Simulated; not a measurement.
A plane-wave DFT run (scalar-relativistic PAW potentials unless the input names others): input and command.

```yaml
crystal:
  lattice:
    - [0.0, 3.5754235112, 3.5754235112]
    - [3.5754235112, 0.0, 3.5754235112]
    - [3.5754235112, 3.5754235112, 0.0]
  atoms:
    - { symbol: Xx, position: [0.0, 0.0, 0.0] }
    - { symbol: Na, position: [0.25, 0.25, 0.25] }
    - { symbol: In, position: [0.5, 0.5, 0.5] }
    - { symbol: In, position: [0.75, 0.75, 0.75] }
basis:
  ecutwfc: 420
kpoints:
  mp_grid: { grid: [10, 10, 10] }
hamiltonian:
  xc: pbe
scf:
  occupations: { method: gaussian, width: 0.1 }
  max_iter: 50
output:
  forces: true
  eigenvalues: true
  stress: true
```

```bash
dft run input.yaml --threads 1 --pin off --max-ram 2560MiB --backend cpu --events-out ev --progress --plain --runs-dir out
```

Q: Will this input run?

A: The program refuses it, because of an unknown element (crystal.atoms[0].symbol: "Na" → "Xx"). With the sound run's settings it is accepted.

Abridged log:
```
Error: YAML parse error: error: line 7 column 17: `Xx` is not an element symbol (H … Og, case-exact)
 --> <input>:7:17
  |
5 |     - [3.5754235112, 3.5754235112, 0.0]
6 |   atoms:
7 |     - { symbol: Xx, position: [0.0, 0.0, 0.0] }
  |                 ^ `Xx` is not an element symbol (H … Og, case-exact)
8 |     - { symbol: Na, position: [0.25, 0.25, 0.25] }
9 |     - { symbol: In, position: [0.5, 0.5, 0.5] }
  |
```